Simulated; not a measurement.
# CsGeBr3: a single-point run

Wanted: a converged single-point run for CsGeBr3, and a check of what comes out. The structure is shown as the input types it.

Method: density functional or hybrid calculation with the settings of its input, plane waves (as first typed).

1 further run of the same task is left out (it didn't finish).

### 1 The starting structure

It takes space group R3m (No. 160, trigonal). Conventional cell: a = 7.958 Å, b = 7.958 Å, c = 10.176 Å, α = 90.00°, β = 90.00°, γ = 120.00°. Cs (site symmetry 3m) has 12 Br at 3.98 to 4.14 Å as nearest neighbours. Ge (site symmetry 3m) has 3 Br at 2.53 Å as nearest neighbours. Br (site symmetry m) is surrounded by 1 Ge at 2.53 Å.

Coordinates:

```cif
data_structure
_symmetry_space_group_name_H-M 'R3m:H'
_symmetry_Int_Tables_number 160
_cell_length_a 7.9578
_cell_length_b 7.9578
_cell_length_c 10.1758
_cell_angle_alpha 90.000
_cell_angle_beta 90.000
_cell_angle_gamma 120.000
_cell_volume 558.06
loop_
_atom_site_label
_atom_site_type_symbol
_atom_site_symmetry_multiplicity
_atom_site_Wyckoff_symbol
_atom_site_fract_x
_atom_site_fract_y
_atom_site_fract_z
_atom_site_occupancy
Cs1 Cs 3 a 0.33333 0.66667 0.66777 1
Ge1 Ge 3 a 0.33333 0.66667 0.14148 1
Br1 Br 9 b 0.01781 0.50890 0.01403 1
```

### 2 Input and run

input.yaml

```yaml
crystal:
  lattice:
    - [3.978886747, 2.2972113344, 3.3919452749]
    - [-3.978886747, 2.2972113344, 3.3919452749]
    - [0.0, -4.5944226689, 3.3919452749]
  atoms:
    - { symbol: Cs, position: [0.001101888, 0.001101888, 0.001101888] }
    - { symbol: Ge, position: [0.4748105624, 0.4748105624, 0.4748105624] }
    - { symbol: Br, position: [0.0318347464, 0.5051264016, 0.5051264016] }
    - { symbol: Br, position: [0.5051264016, 0.5051264016, 0.0318347464] }
    - { symbol: Br, position: [0.5051264016, 0.0318347464, 0.5051264016] }
kpoints:
  mp_grid: { grid: [4, 4, 4] }
hamiltonian:
  xc: r2scan
scf:
  occupations: { method: fixed }
  n_extra_bands: 5
  max_iter: 95
output:
  forces: true
  stress: true
  eigenvalues: true
basis:
  ecutwfc: 120
```

Command:

```sh
$ dft run input.yaml --threads 4 --pin off --max-ram 4608MiB --backend cpu --events-out ev --progress --plain --runs-dir out
```

Q: Will this input give a usable result? If not, why, and what should change?

The program finished normally, with warnings (cutoff below recommended). It gives a largest force of 3.1 eV/Å, which is large; a structure far from rest gives such values too, whatever the setting.

The suspect setting: basis.ecutwfc is 120. The basis cutoff is far too low: the plane waves can't represent the orbitals near the cores. The potentials' recommended cutoff is 500 eV.

The test: delete basis.ecutwfc (the default then holds).

Of two timed runs behind this (inputs of 5 atoms), the shorter took 2.4 s of wall time and the longer 7.8 s, on 4 threads of Arm Neoverse N1. For example: r2SCAN single point, 7.8 s. The hosts were shared with other jobs. The program was a development build.
